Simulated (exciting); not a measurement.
# CaS (Oldhamite) (Fm-3m) in exciting: notebook

The runs below take CaS (Oldhamite) through single point, with RPBE, LDA.

Everything below comes from runs of exciting sodium. Logs are shortened: lines on timing, memory, paths and dates and some standing lists are left out, and cuts for length are marked.

## (1) The structure

Symmetry: Fm-3m, No. 225, cubic system. Conventional cell: a = 5.686 Å, b = 5.686 Å, c = 5.686 Å, α = 90.00°, β = 90.00°, γ = 90.00°. Ca (site symmetry m-3m) has 6 S at 2.84 Å as nearest neighbours. S (site symmetry m-3m) has 6 Ca at 2.84 Å as nearest neighbours.

## (2) Single point, RPBE

Input file input.xml:

```xml
<input>
  <title>CaS</title>
  <structure speciespath="./" tshift="false">
    <crystal scale="1">
      <basevect>7.597850166562 0.000000000000 0.000000000000</basevect>
      <basevect>3.798925083281 6.579931258299 0.000000000000</basevect>
      <basevect>3.798925083281 2.193310419433 6.203618683424</basevect>
    </crystal>
    <species speciesfile="Ca.xml" rmt="2.2">
      <atom coord="0.000000000000 0.000000000000 0.000000000000"/>
    </species>
    <species speciesfile="S.xml" rmt="1.9">
      <atom coord="0.500000000000 0.500000000000 0.500000000000"/>
    </species>
  </structure>
  <groundstate do="fromscratch" ngridk="8 8 8" rgkmax="7.5" gmaxvr="14" lmaxapw="10" lmaxmat="10" lmaxvr="8" stype="Gaussian" swidth="0.00073499" nempty="10" ValenceRelativity="iora*" epsengy="1e-05" epspot="1e-05" maxscl="60" tforce="true" outputlevel="low">
    <libxc exchange="XC_GGA_X_RPBE" correlation="XC_GGA_C_PBE"/>
  </groundstate>
  <properties>
    <chargedensityplot>
      <plot3d>
        <box grid="21 21 21">
          <origin coord="0 0 0"/>
          <point coord="1 0 0"/>
          <point coord="0 1 0"/>
          <point coord="0 0 1"/>
        </box>
      </plot3d>
    </chargedensityplot>
    <elfplot>
      <plot3d>
        <box grid="21 21 21">
          <origin coord="0 0 0"/>
          <point coord="1 0 0"/>
          <point coord="0 1 0"/>
          <point coord="0 0 1"/>
        </box>
      </plot3d>
    </elfplot>
    <exccplot>
      <plot3d>
        <box grid="21 21 21">
          <origin coord="0 0 0"/>
          <point coord="1 0 0"/>
          <point coord="0 1 0"/>
          <point coord="0 0 1"/>
        </box>
      </plot3d>
    </exccplot>
  </properties>
</input>
```

Potentials or basis: all-electron LAPW+lo, shipped species files, valence relativity iora*.

Command:

```sh
> OMP_NUM_THREADS=1 exciting_smp
```

INFO.OUT:

```text
================================================================================
EXCITING SODIUM started
[... 10 lines left out ...]

 Lattice vectors (cartesian) :
      7.5978501666      0.0000000000      0.0000000000
      3.7989250833      6.5799312583      0.0000000000
      3.7989250833      2.1933104194      6.2036186834

 Reciprocal lattice vectors (cartesian) :
      0.8269688358     -0.4774506800     -0.3376086135
      0.0000000000      0.9549013600     -0.3376086135
      0.0000000000      0.0000000000      1.0128258405

 Unit cell volume                           :     310.1395672435
 Brillouin zone volume                      :       0.7998018945

 Species :    1 (Ca)
     parameters loaded from                 :    Ca.xml
     name                                   :    calcium

     atomic positions (lattice) :
       1 :   0.00000000  0.00000000  0.00000000

 Species :    2 (S)
     parameters loaded from                 :    S.xml
     name                                   :    sulphur

     atomic positions (lattice) :
       1 :   0.50000000  0.50000000  0.50000000

 Total number of atoms per unit cell        :       2

 Spin treatment                             :    spin-unpolarised

 Number of Bravais lattice symmetries       :      48
 Number of crystal symmetries               :      48

 k-point grid                               :       8    8    8
 Total number of k-points                   :      29
 k-point set is reduced with crystal symmetries

 R^MT_min * |G+k|_max (rgkmax)              :       7.50000000

 G-vector grid sizes                        :      36    36    36
 Total number of G-vectors                  :   14331

 Total nuclear charge                       :     -36.00000000
 Total electronic charge                    :      36.00000000

 Number of empty states                     :      10
 Total number of valence states             :      19

 Exchange-correlation type                  :     100
     libxc; exchange: Hammer, Hansen, and Norskov; correlation: Perdew, Burke & Ernzerhof (see libxc for references)

 Smearing scheme                            :    Gaussian
 Smearing width                             :       0.00073499

++++++++++++++++++++++++++++++++++++++++++++++++++++++++++++++++++++++++++++++++
+ Ending initialization                                                        +
++++++++++++++++++++++++++++++++++++++++++++++++++++++++++++++++++++++++++++++++

********************************************************************************
* Groundstate module started                                                   *
********************************************************************************
 Output level for this task is set to low

++++++++++++++++++++++++++++++++++++++++++++++++++++++++++++++++++++++++++++++++
[... 5 lines left out ...]
+ SCF iteration number :    1                                                  +
++++++++++++++++++++++++++++++++++++++++++++++++++++++++++++++++++++++++++++++++
 Total energy                               :     -1082.50213678
 _______________________________________________________________
 Fermi energy                               :         0.17056134
 DOS at Fermi energy (states/Ha/cell)       :         0.00000000
 Electron charge: Core leakage              :         0.00051001

 Estimated fundamental gap                  :         0.11508689
        valence-band maximum at    1      0.0000  0.0000  0.0000
     conduction-band minimum at   21      0.5000  0.5000  0.0000

++++++++++++++++++++++++++++++++++++++++++++++++++++++++++++++++++++++++++++++++
+ SCF iteration number :    2                                                  +
++++++++++++++++++++++++++++++++++++++++++++++++++++++++++++++++++++++++++++++++
 Total energy                               :     -1081.37260585
 _______________________________________________________________
 Fermi energy                               :         0.18138809
 DOS at Fermi energy (states/Ha/cell)       :         0.00000000
 Electron charge: Core leakage              :         0.00051926

 Estimated fundamental gap                  :         0.09968752
        valence-band maximum at    1      0.0000  0.0000  0.0000
     conduction-band minimum at   21      0.5000  0.5000  0.0000

 RMS change in effective potential (target) :  0.163971      ( 0.100000E-04)
 Absolute change in total energy   (target) :   1.12953      ( 0.100000E-04)
 Charge distance                   (target) :  0.702235E-02  ( 0.100000E-04)
 Abs. change in max-nonIBS-force   (target) :   0.00000      ( 0.500000E-04)

++++++++++++++++++++++++++++++++++++++++++++++++++++++++++++++++++++++++++++++++
+ SCF iteration number :    3                                                  +
++++++++++++++++++++++++++++++++++++++++++++++++++++++++++++++++++++++++++++++++
 Total energy                               :     -1080.75927364
 _______________________________________________________________
 Fermi energy                               :         0.18775608
 DOS at Fermi energy (states/Ha/cell)       :         0.00000000
 Electron charge: Core leakage              :         0.00052228

 Estimated fundamental gap                  :         0.09288476
        valence-band maximum at    1      0.0000  0.0000  0.0000
     conduction-band minimum at   21      0.5000  0.5000  0.0000

 RMS change in effective potential (target) :  0.120175      ( 0.100000E-04)
 Absolute change in total energy   (target) :  0.613332      ( 0.100000E-04)
 Charge distance                   (target) :  0.343784E-02  ( 0.100000E-04)
 Abs. change in max-nonIBS-force   (target) :   0.00000      ( 0.500000E-04)
[... 127 lines left out ...]
++++++++++++++++++++++++++++++++++++++++++++++++++++++++++++++++++++++++++++++++
+ SCF iteration number :   11                                                  +
++++++++++++++++++++++++++++++++++++++++++++++++++++++++++++++++++++++++++++++++
 Total energy                               :     -1080.03923132
 _______________________________________________________________
 Fermi energy                               :         0.19837847
 DOS at Fermi energy (states/Ha/cell)       :         0.00000000
 Electron charge: Core leakage              :         0.00051727

 Estimated fundamental gap                  :         0.09141306
        valence-band maximum at    1      0.0000  0.0000  0.0000
     conduction-band minimum at   21      0.5000  0.5000  0.0000

 RMS change in effective potential (target) :  0.143569E-07  ( 0.100000E-04)
 Absolute change in total energy   (target) :  0.792637E-05  ( 0.100000E-04)
 Charge distance                   (target) :  0.156711E-07  ( 0.100000E-04)
 Abs. change in max-nonIBS-force   (target) :   0.00000      ( 0.500000E-04)

++++++++++++++++++++++++++++++++++++++++++++++++++++++++++++++++++++++++++++++++
+ SCF iteration number :   12                                                  +
++++++++++++++++++++++++++++++++++++++++++++++++++++++++++++++++++++++++++++++++
 Total energy                               :     -1080.03923000
 _______________________________________________________________
 Fermi energy                               :         0.19837847
 DOS at Fermi energy (states/Ha/cell)       :         0.00000000
 Electron charge: Core leakage              :         0.00051727

 Estimated fundamental gap                  :         0.09141307
        valence-band maximum at    1      0.0000  0.0000  0.0000
     conduction-band minimum at   21      0.5000  0.5000  0.0000

 RMS change in effective potential (target) :  0.207341E-08  ( 0.100000E-04)
 Absolute change in total energy   (target) :  0.131392E-05  ( 0.100000E-04)
 Charge distance                   (target) :  0.314489E-08  ( 0.100000E-04)
 Abs. change in max-nonIBS-force   (target) :   0.00000      ( 0.500000E-04)

++++++++++++++++++++++++++++++++++++++++++++++++++++++++++++++++++++++++++++++++
| Convergency criteria checked for the last 2 iterations                       +
| Convergence targets achieved. Performing final SCF iteration                 +
++++++++++++++++++++++++++++++++++++++++++++++++++++++++++++++++++++++++++++++++
 Total energy                               :     -1080.03923015
 _______________________________________________________________
 Fermi energy                               :         0.19837847
 DOS at Fermi energy (states/Ha/cell)       :         0.00000000
 Electron charge: Core leakage              :         0.00051727

 Estimated fundamental gap                  :         0.09141307
        valence-band maximum at    1      0.0000  0.0000  0.0000
     conduction-band minimum at   21      0.5000  0.5000  0.0000

++++++++++++++++++++++++++++++++++++++++++++++++++++++++++++++++++++++++++++++++
+ Self-consistent loop stopped                                                 +
++++++++++++++++++++++++++++++++++++++++++++++++++++++++++++++++++++++++++++++++
 STATE.OUT is written

--------------------------------------------------------------------------------
- Writing atomic positions and forces                                          -
--------------------------------------------------------------------------------

 Atomic positions (lattice) :
 atom     1  Ca  :     0.00000000    0.00000000    0.00000000
 atom     2   S  :     0.50000000    0.50000000    0.50000000

 Total atomic forces including IBS (cartesian) :
 atom     1  Ca  :     0.00000000   -0.00000000   -0.00000000
 atom     2   S  :    -0.00000000    0.00000000    0.00000000

 Atomic force components including IBS (cartesian) :
 atom     1  Ca  :     0.00000000    0.00000000    0.00000000   HF force
                 :     0.00000000    0.00000000    0.00000000   core correction
                 :     0.00000000   -0.00000000   -0.00000000   IBS correction
 atom     2   S  :    -0.00000000   -0.00000000   -0.00000000   HF force
                 :     0.00000000   -0.00000000   -0.00000000   core correction
                 :    -0.00000000    0.00000000    0.00000000   IBS correction

********************************************************************************
* Groundstate module stopped                                                   *
********************************************************************************

--------------------------------------------------------------------------------
- CAUTION! Warnings have been written in file WARNING.OUT !                    -
--------------------------------------------------------------------------------
================================================================================
| EXCITING SODIUM stopped                                                      =
================================================================================
```

Wall time 71 s (1 thread of Arm Neoverse V2, shared host); peak memory 0.14 GiB.

What came out:

```yaml
Free_energy: -29389.3647 eV
Band_gap_on_the_k_mesh: 2.49 eV, indirect (least direct gap 3.29 eV)
```

## (3) Single point, LDA

Input file input.xml:

```xml
<input>
  <title>CaS</title>
  <structure speciespath="./" tshift="false">
    <crystal scale="1">
      <basevect>7.597850166562 0.000000000000 0.000000000000</basevect>
      <basevect>3.798925083281 6.579931258299 0.000000000000</basevect>
      <basevect>3.798925083281 2.193310419433 6.203618683424</basevect>
    </crystal>
    <species speciesfile="Ca.xml" rmt="2.2">
      <atom coord="0.000000000000 0.000000000000 0.000000000000"/>
    </species>
    <species speciesfile="S.xml" rmt="1.9">
      <atom coord="0.500000000000 0.500000000000 0.500000000000"/>
    </species>
  </structure>
  <groundstate do="fromscratch" ngridk="8 8 8" rgkmax="7.5" gmaxvr="14" lmaxapw="10" lmaxmat="10" lmaxvr="8" xctype="LDA_PW" stype="Gaussian" swidth="0.00073499" nempty="10" ValenceRelativity="iora*" epsengy="1e-05" epspot="1e-05" maxscl="60" tforce="true" outputlevel="normal"/>
</input>
```

Potentials or basis: all-electron LAPW+lo, shipped species files, valence relativity iora*.

Command:

```sh
> OMP_NUM_THREADS=1 exciting_smp
```

INFO.OUT:

```text
================================================================================
EXCITING SODIUM started
[... 10 lines left out ...]

 Lattice vectors (cartesian) :
      7.5978501666      0.0000000000      0.0000000000
      3.7989250833      6.5799312583      0.0000000000
      3.7989250833      2.1933104194      6.2036186834

 Reciprocal lattice vectors (cartesian) :
      0.8269688358     -0.4774506800     -0.3376086135
      0.0000000000      0.9549013600     -0.3376086135
      0.0000000000      0.0000000000      1.0128258405

 Unit cell volume                           :     310.1395672435
 Brillouin zone volume                      :       0.7998018945

 Species :    1 (Ca)
     parameters loaded from                 :    Ca.xml
     name                                   :    calcium
     nuclear charge                         :     -20.00000000
     electronic charge                      :      20.00000000
     atomic mass                            :   73057.72470000
     muffin-tin radius                      :       2.20000000
     # of radial points in muffin-tin       :     350

     atomic positions (lattice) :
       1 :   0.00000000  0.00000000  0.00000000

 Species :    2 (S)
     parameters loaded from                 :    S.xml
     name                                   :    sulphur
     nuclear charge                         :     -16.00000000
     electronic charge                      :      16.00000000
     atomic mass                            :   58452.74216000
     muffin-tin radius                      :       1.90000000
     # of radial points in muffin-tin       :     300

     atomic positions (lattice) :
       1 :   0.50000000  0.50000000  0.50000000

 Total number of atoms per unit cell        :       2

 Spin treatment                             :    spin-unpolarised

[... 60 lines left out ...]
 Fermi energy                               :         0.15914242
 Kinetic energy                             :      1081.96768868
 Coulomb energy                             :     -2101.52570058
 Exchange energy                            :       -56.21184870
 Correlation energy                         :        -2.85635023
[... 376 lines left out ...]
 RMS change in effective potential (target) :  0.363453E-09  ( 0.100000E-04)
 Absolute change in total energy   (target) :  0.693735E-07  ( 0.100000E-04)
 Charge distance                   (target) :  0.513288E-09  ( 0.100000E-04)
 Abs. change in max-nonIBS-force   (target) :   0.00000      ( 0.500000E-04)

++++++++++++++++++++++++++++++++++++++++++++++++++++++++++++++++++++++++++++++++
| Convergency criteria checked for the last 2 iterations                       +
| Convergence targets achieved. Performing final SCF iteration                 +
++++++++++++++++++++++++++++++++++++++++++++++++++++++++++++++++++++++++++++++++
 Total energy                               :     -1076.94689602
 _______________________________________________________________
 Fermi energy                               :         0.18022676
 Kinetic energy                             :      1082.96086945
 Coulomb energy                             :     -2100.92206963
 Exchange energy                            :       -56.13312827
 Correlation energy                         :        -2.85256757
[... 14 lines left out ...]
 Estimated fundamental gap                  :         0.07879373
        valence-band maximum at    1      0.0000  0.0000  0.0000
     conduction-band minimum at   21      0.5000  0.5000  0.0000

++++++++++++++++++++++++++++++++++++++++++++++++++++++++++++++++++++++++++++++++
+ Self-consistent loop stopped                                                 +
++++++++++++++++++++++++++++++++++++++++++++++++++++++++++++++++++++++++++++++++
 STATE.OUT is written

--------------------------------------------------------------------------------
- Writing atomic positions and forces                                          -
--------------------------------------------------------------------------------

 Atomic positions (lattice) :
 atom     1  Ca  :     0.00000000    0.00000000    0.00000000
 atom     2   S  :     0.50000000    0.50000000    0.50000000

 Total atomic forces including IBS (cartesian) :
 atom     1  Ca  :     0.00000000    0.00000000   -0.00000000
 atom     2   S  :     0.00000000   -0.00000000    0.00000000

 Atomic force components including IBS (cartesian) :
 atom     1  Ca  :    -0.00000000    0.00000000   -0.00000000   HF force
                 :     0.00000000   -0.00000000    0.00000000   core correction
                 :    -0.00000000   -0.00000000    0.00000000   IBS correction
 atom     2   S  :     0.00000000   -0.00000000    0.00000000   HF force
                 :    -0.00000000    0.00000000   -0.00000000   core correction
                 :     0.00000000    0.00000000   -0.00000000   IBS correction

********************************************************************************
* Groundstate module stopped                                                   *
********************************************************************************

--------------------------------------------------------------------------------
- CAUTION! Warnings have been written in file WARNING.OUT !                    -
--------------------------------------------------------------------------------
================================================================================
| EXCITING SODIUM stopped                                                      =
================================================================================
```

LINENGY.OUT:

```text
Species :    1 (Ca), atom :    1
 APW functions :
  l =  0, order =  1 :    1.042500000
  l =  1, order =  1 :  -0.5625000000
  l =  2, order =  1 :   0.1500000000
  l =  2, order =  2 :   0.1500000000
  l =  3, order =  1 :   0.1500000000
  l =  3, order =  2 :   0.1500000000
[... 12 lines left out ...]
  l = 10, order =  1 :   0.1500000000
  l = 10, order =  2 :   0.1500000000
 local-orbital functions :
  l.o. =  1, l =  0, order =  1 :    1.042500000
  l.o. =  1, l =  0, order =  2 :    1.042500000
  l.o. =  2, l =  1, order =  1 :  -0.5625000000
  l.o. =  2, l =  1, order =  2 :  -0.5625000000
  l.o. =  3, l =  0, order =  1 :    1.042500000
  l.o. =  3, l =  0, order =  2 :    1.042500000
  l.o. =  3, l =  0, order =  3 :   -1.273400000
  l.o. =  4, l =  1, order =  1 :  -0.5625000000
  l.o. =  4, l =  1, order =  2 :  -0.5625000000
  l.o. =  4, l =  1, order =  3 :  -0.5604000000

Species :    2 (S), atom :    1
 APW functions :
  l =  0, order =  1 :   0.1500000000
  l =  1, order =  1 :   0.1500000000
  l =  2, order =  1 :   0.1500000000
  l =  2, order =  2 :   0.1500000000
  l =  3, order =  1 :   0.1500000000
  l =  3, order =  2 :   0.1500000000
[... 12 lines left out ...]
  l = 10, order =  1 :   0.1500000000
  l = 10, order =  2 :   0.1500000000
 local-orbital functions :
  l.o. =  1, l =  0, order =  1 :   0.1500000000
  l.o. =  1, l =  0, order =  2 :   0.1500000000
  l.o. =  2, l =  1, order =  1 :   0.1500000000
  l.o. =  2, l =  1, order =  2 :   0.1500000000
```

Run time: 54 s. Hardware: 1 thread of Arm Neoverse V2, shared host; peak memory 0.14 GiB.

What came out:

| Item | Value |
| --- | --- |
| Free energy | -29305.2180 eV |
| Band gap on the k mesh | 2.14 eV, indirect (least direct gap 2.97 eV) |
| All electrons inside the program's atomic spheres | Ca 17.92; S 13.58 (radii Ca 2.2, S 1.9 bohr) |

A k mesh can miss the band edges. A hybrid or GW would open this gap; LDA tends to underestimate it.
